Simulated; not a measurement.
A first try at a conversion between chain and input file of Sr2NiMoO6, space group I4/m, using the DFT code, driven from Python.

Script `convert_sr2nimoo6.py`:
```python
"""Write the input file for Sr2NiMoO6 without running it."""

import dft
from pymatgen.core import Lattice, Structure
from pymatgen.io.ase import AseAtomsAdaptor

pmg_structure = Structure(
    Lattice([(-2.774695, 2.774695, 3.94777), (2.774695, -2.774695, 3.94777), (2.774695, 2.774695, -3.94777)]),
    ["Sr", "Sr", "Ni", "Mo", "O", "O", "O", "O", "O", "O"],
    [
        (0.75, 0.25, 0.5),
        (0.25, 0.75, 0.5),
        (0.5, 0.5, 0.0),
        (0.0, 0.0, 0.0),
        (0.2426, 0.2426, 0.0),
        (0.7574, 0.7574, 0.0),
        (0.2187, 0.2689, 0.4876),
        (0.2689, 0.7813, 0.0502),
        (0.7813, 0.7311, 0.5124),
        (0.7311, 0.2187, 0.9498),
    ],
)
crystal = dft.Crystal.from_ase(AseAtomsAdaptor.get_atoms(pmg_structure)).moments(Ni=2.0)

job = crystal.calculation()
job = job.scf(tolerance=1e-08)
job = job.functional("pbesol")
job = job.spin("collinear")
job = job.kpoints(4, 4, 4, spacing=0.3)
job = job.basis(17 * dft.Ha)
job = job.occupations("fermi_dirac", width=0.15)
job = job.elastic("clamped_ion")
print(job.to_yaml(atoms="all"))
```

```console
$ python convert_sr2nimoo6.py
Traceback (most recent call last):
  File "convert_sr2nimoo6.py", line 29, in <module>
    job = job.kpoints(4, 4, 4, spacing=0.3)
  ...
dft.errors.InputError: .kpoints(mesh=…, spacing=…): a call gives one of these, and each replaces what the others stated  [kpoints.mp_grid]
```
(Library frames cut from the traceback.)

Find the fault and give the corrected script.

The fault: mesh divisions and a spacing exclude each other. The change:

```diff
--- before
+++ after
@@ -28,3 +28,3 @@
 job = job.spin("collinear")
-job = job.kpoints(4, 4, 4, spacing=0.3)
+job = job.kpoints(6)
 job = job.basis(17 * dft.Ha)
```

With that change:

```console
$ python convert_sr2nimoo6.py
crystal:
  lattice:
    - [-2.774695, 2.774695, 3.94777]
    - [2.774695, -2.774695, 3.94777]
    - [2.774695, 2.774695, -3.94777]
  atoms:
    - { symbol: Sr, position: [0.7500000000000001, 0.24999999999999997, 0.5] }
    - { symbol: Sr, position: [0.25, 0.75, 0.5] }
    - { symbol: Ni, position: [0.5, 0.5, 0.0] }
    - { symbol: Mo, position: [0.0, 0.0, 0.0] }
    - { symbol: O, position: [0.2426, 0.2426, 0.0] }
    - { symbol: O, position: [0.7574, 0.7573999999999999, 0.0] }
    - { symbol: O, position: [0.2187, 0.2689, 0.4876] }
    - { symbol: O, position: [0.2689, 0.7813, 0.05019999999999998] }
    - { symbol: O, position: [0.7813, 0.7311, 0.5124] }
    - { symbol: O, position: [0.7311000000000001, 0.21869999999999995, 0.9498] }
basis:
  ecutwfc: 462.593566181796
kpoints:
  mp_grid:
    grid: [6, 6, 6]
hamiltonian:
  xc: pbesol
magnetization:
  spin_polarized: true
  per_species:
    Ni: 2.0
scf:
  convergence:
    dr2_threshold: 1.0e-08
  occupations:
    method: fermi_dirac
    width: 0.15
elastic:
  mode: clamped_ion
```

The input is only written out: it wasn't run, and its settings aren't tested.
